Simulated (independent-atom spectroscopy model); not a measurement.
# YCr₂Si₂C: microprobe k-ratios

Material: YCr₂Si₂C, density 5.245 g/cm³ (from a DFT-relaxed cell). k-ratios are calculated against notional pure-element standards by Monte Carlo with 8000 tracks; absorption is included, secondary fluorescence is not, and H to Be give no line. Absorption of lines under 1 keV comes from tables that are poor there, so their k-ratios are uncertain by tens of per cent; lines near an edge of the matrix are ill-defined too.

Beam 15 keV at normal incidence, take-off angle 52.5°.

```
 line  mass share (%)  k-ratio  k / mass fraction  escaping fraction  mean depth (nm)
 Y Lα            34.0    0.269               0.79               0.74              330
Cr Kα            39.8    0.385               0.97               0.97              260
Si Kα            21.5    0.201               0.93               0.78              330
 C Kα             4.6  0.00998               0.22               0.09              370
```

Run: 0.92 s of CPU time on 1 thread of Intel(R) Xeon(R) Processor @ 2.60GHz (shared host), peak memory 0.87 GiB. The time includes the standards where they had not yet been cached.
